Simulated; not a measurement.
# BiTeBr: phonon entropy and phonon heat capacity against temperature

Plane-wave density functional theory, PAW datasets, Gaussian smearing 0.05 eV: harmonic lattice thermodynamics at fixed volume from displacements in the supercell given; kB is Boltzmann's constant. The results are calculated, by an electronic-structure code.

Structure of every row (space group P3m1, No. 156):
```
BiTeBr
1.0
      4.2620     0.0000     0.0000
     -2.1310     3.6910     0.0000
      0.0000     0.0000     6.5691
Bi Br Te
1 1 1
Direct
  0.00000 0.00000 0.00570
  0.66670 0.33330 0.72360
  0.33330 0.66670 0.27070
```

Settings of every row: paw set soft_2; functional PBEsol; spin treatment none; moment partition spheres; spin axis none; wave cutoff 420 eV; SCF start atoms; lower state search light; symmetry use detected; k mesh of unit cell 6x6x4; supercell 2x2x1.

Atom first moment, atom hubbard u: 0 on all atoms.

Limits: no spin-orbit coupling, which can matter with elements this heavy; the cell comes from a prototype or a list of computed structures and needn't be the stable phase.

```
row  temperature (K)  phonon entropy (kB per atom)  phonon heat capacity (kB per atom)  phonon free energy (meV per atom)
  1              200                         4.837                               2.894                              -29.8
  2              300                         6.023                               2.952                             -76.92
  3              400                         6.876                               2.973                            -132.67
  4              500                          7.54                               2.982                            -194.89
  5              600                         8.085                               2.988                            -262.28
  6              700                         8.545                               2.991                            -333.99
  7              800                             ?                                   ?                                  ?
  8              900                         9.298                               2.994                            -488.02
  9             1000                         9.613                               2.995                            -569.52
```

Question: what phonon entropy and phonon heat capacity should row 7 give?

Worked fit of phonon entropy. Entropy rises as the heat capacity times the change of ln T, so take t = ln(T / 300 K). The shown rows have t = -0.4055, 0, 0.2877, 0.5108, 0.6931, 0.8473, 1.0986, 1.204. Least squares give phonon entropy = 6.0264 + 2.94846 × t + 0.02658 × t² kB per atom; a straight line predicts inner rows, each left out in turn, worse (root mean square 0.0067 against 0.0024 kB per atom). The rows lie off it by 0.002, -0.003, -0.001, 0.001, 0.002, 0.001, 0.000, -0.002. The slope at t = 0, 2.95 kB per atom, estimates the heat capacity at 300 K. The withheld row has t = 0.9808, so the fit gives 6.0264 + 2.94846 × (0.9808) + 0.02658 × (0.9808)² = 8.944 kB per atom.

The calculation gave 8.945 kB per atom. The fit lies 0.001 kB per atom (0.021 % of the column's range) below it, one unit of the last digit.

Worked fit of phonon heat capacity. At high temperature a harmonic heat capacity falls short of its limit by a term in 1/T², so take t = (100 K / T)². The shown rows have t = 0.25, 0.11111, 0.0625, 0.04, 0.02778, 0.02041, 0.01235, 0.01. Their means are 0.066769 and 2.9711 kB per atom; the sums about the means are S_tt = 0.04613 and S_ty = -0.01946, whose ratio is the slope. Least squares give phonon heat capacity = 2.9993 − 0.4218 × t kB per atom. All shown rows lie on it to the printed digit. The constant, 2.9993 kB per atom, is to be held against the harmonic limit of 3 k_B an atom. The withheld row has t = 0.01562, so the fit gives 2.9993 − 0.4218 × (0.01562) = 2.993 kB per atom.

The calculation gave 2.993 kB per atom. The fit meets it to the printed digit.

The other values of row 7: phonon free energy -409.38 meV per atom.

Time and hardware: the PBEsol phonon run behind this needed 2.1 min of wall time on 4 threads of Arm Neoverse N1, with a peak memory of 1.4 GiB. Launch command: `dft run input.yaml --threads 4 --pin off --max-ram 7168MiB --backend cpu --events-out ev --progress --plain --runs-dir out`. The host was shared, and the program was a development build.
